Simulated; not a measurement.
Runs of the program on SrGeO3. The structure is cubic, space group Pm-3m (No. 221). The conventional cell has a = 3.857 Å, b = 3.857 Å, c = 3.857 Å, α = 90.00°, β = 90.00°, γ = 90.00°. Around Sr (site symmetry m-3m) lie 12 O at 2.73 Å. Ge (site symmetry m-3m) is surrounded by 6 O at 1.93 Å. Around O (site symmetry 4/mmm) lie 2 Ge at 1.93 Å. The cell comes from a database or a generator and needn't be the stable form of this composition.

```csv
task,level,spin,k mesh,cutoff (eV),smearing,points for each segment of the path,gap on the mesh (eV),pressure (GPa)
single point,r2SCAN+D3(BJ),"SOC, no magnetisation",5 × 5 × 5,500,gaussian 0.05 eV,-,0.54,(b)
single point,PBE,off,7 × 7 × 7,420,gaussian 0.02 eV,-,none,-0.2
band structure,LDA,"SOC, no magnetisation",5 × 5 × 5,420,gaussian 0.05 eV,14,none,-11.8
single point,LDA,off,7 × 7 × 7,420,gaussian 0.1 eV,-,none,(a)
```

Alike in all rows: potentials or basis built-in PAW; cell as given.

**Question.** Fill in the values left out.

**Answer.** (a) -12.1; (b) -9.0.

Caveats: the PAW data sets come from PBE, with cores solved anew for the run's functional, which leaves a small shift of forces and pressure (some runs); odd divisions of the mesh miss points on the zone boundary, where band edges often lie, so the gap on the mesh can be too wide (some runs); the dispersion damping was fitted for another functional or another form of the correction (some runs).

A k mesh can miss the band edges, and rows without SOC leave out spin-orbit coupling on Ge, Sr.

A gap of «none» marks a metal or a gap under the smearing width.

Wall times with 5 atoms in the input: LDA single point, 0.98 s; PBE single point, 0.98 s; r2SCAN+D3(BJ) single point with spin-orbit coupling, 7.4 s; LDA band structure with spin-orbit coupling, 21 s. They ran on 2 threads of Arm Neoverse V2. Launch command: `dft run input.yaml --threads 2 --pin off --max-ram 5632MiB --backend cpu --events-out ev --progress --plain --runs-dir out`. This isn't a like-for-like benchmark. The hosts were shared with other jobs. The program was a development build.
